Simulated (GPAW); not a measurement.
# Ni: relaxation of cell and atoms with PBEsol

Ni:

```xyz
1
Lattice="0.0000 1.7376 1.7376 1.7376 0.0000 1.7376 1.7376 1.7376 0.0000" Properties=species:S:1:pos:R:3 pbc="T T T"
Ni    0.0000    0.0000    0.0000
```

```yaml
Program: GPAW 26.7.0
Task: relaxation of cell and atoms
Functional: PBEsol
Potentials_or_basis: PAW data sets generated in the run's folder for this functional
Cutoff: 600 eV
Basis: pw
k_mesh: 13 × 13 × 13
Occupations: fermi-dirac, width 0.05 eV
Spin: collinear spin, ferromagnetic start
Starting_moments: "[1.0] μB"
Maxiter: 150
Optimizer: BFGS
Fmax: 0.02 eV/Å
Max_steps: 60
Convergence: density=1e-05 forces=0.0001
```

```json
{
 "Relaxed volume": "10.51 Å³/atom",
 "Relaxed cell": "a = 2.459 Å, b = 2.459 Å, c = 2.459 Å, α = 60.00°, β = 60.00°, γ = 60.00°",
 "Space group after relaxing (to 0.05 Å)": "Fm-3m (No. 225)",
 "Energy gained by relaxing": "0.0 meV/atom",
 "Ionic steps": "2",
 "Pressure after relaxing": "0.2 GPa",
 "Band gap on the k mesh": "none (metal or under the smearing width)",
 "Net moment": "0.63 μB per cell",
 "Site moments": "Ni +0.66 μB"
}
```

Final structure:
```
CELL_PARAMETERS angstrom
0.00000 1.73860 1.73860
1.73860 0.00000 1.73860
1.73860 1.73860 0.00000
ATOMIC_POSITIONS crystal
Ni 0.00000 0.00000 0.00000
```

Levels at points of the mesh, in eV from the Fermi level:
Spin up:
```tsv
k point	band 5	band 6	band 7	band 8	band 9	band 10	band 11	band 12
(0.00, 0.00, 0.00)	-2.59	-2.59	-2.59	-1.33	-1.33	23.91	27.78	27.78
```
Spin down:
| k point | band 4 | band 5 | band 6 | band 7 | band 8 | band 9 | band 10 | band 11 | band 12 | band 13 |
| --- | --- | --- | --- | --- | --- | --- | --- | --- | --- | --- |
| (0.00, 0.00, 0.00) | -9.51 | -1.85 | -1.85 | -1.85 | -0.70 | -0.70 | 23.77 | 27.78 | 27.78 | 27.78 |

Wall time 21 s on 1 thread of AMD EPYC 9R45 96-Core Processor (Zen 5), on a shared host, peak memory 0.17 GiB.

Caveat: each step starts from the last one's moments, so a moment once lost doesn't come back; the stock nickel data set gives pressures a few GPa off other programs; the real-space grid changes only in steps as the cell moves.
